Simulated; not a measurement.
# ScCuO$_{2}$: deformation potentials from a series

```yaml
crystal:
  lattice:
    - [1.60775, 0.92823, 5.69633]
    - [-1.60775, 0.92823, 5.69633]
    - [0.00000, -1.85647, 5.69633]
  atoms:
    - { symbol: Sc, position: [0.50000, 0.50000, 0.50000] }
    - { symbol: Cu, position: [0.00000, 0.00000, 0.00000] }
    - { symbol: O, position: [0.10520, 0.10520, 0.10520] }
    - { symbol: O, position: [0.89480, 0.89480, 0.89480] }
```

Atoms are numbered in the order listed.

The cell comes from COD entry 1539824, which wasn't checked; take it as a given geometry.

These are results of an electronic-structure code, DFT, PBEsol, all-electron LAPW, scalar-relativistic, not measurements.

Settings: a Γ-centred 12×12×12 k mesh, Fermi–Dirac smearing of 0.05 eV, basis error target 1 meV/atom, no spin polarisation.

The cell is scaled evenly. Fractional coordinates are held (clamped ions).

The valence-band top of this crystal doesn't lie at Γ but 0.91 eV above the top filled level there.

Only quantities that a quadratic follows smoothly over the whole series are listed; rougher ones are left out.

```tsv
ln(V/Vcell)	direct gap at Γ (eV)	smallest gap on mesh and path (eV)
-0.0619	3.775	2.058
-0.0202	3.542	2.066
-0.0101	3.487	2.067
0.0000	3.433	2.068
0.0100	3.380	2.068
0.0198	3.328	2.067
0.0392	3.227	2.065
0.0583	3.130	2.062
```

Task: Fit the series and give the slopes at zero strain.

Result: Least-squares fits y = p0 + p1 x + p2 x² to the rows give direct gap at Γ (eV): p1 = -5.36, p2 = 2.7; smallest gap on mesh and path (eV): p1 = 0.0246, p2 = -2.1. So dEg/dln V = -5.4 eV for the direct gap at Γ, which isn't the fundamental gap here: that one has dEg/dln V = 0.0 eV. Semilocal gaps are too small, but their slopes carry over better.

Task: One run, at ln(V/Vcell) = -0.0408, is withheld. Predict its row.

Result: The fits give 3.656, 2.063; the run gave 3.656, 2.063.

Time and hardware: 9 timed runs behind this (inputs of 4 atoms) took 3.1 to 7.1 min of wall time each (median 5.3 min), on one thread of various Arm Neoverse and Intel Xeon processors. Launch command: `dft run input.yaml --threads 1 --pin off --max-ram 4096MiB --backend cpu --events-out ev --progress --plain --runs-dir out`. The hosts were shared with other jobs. The program was a development build.
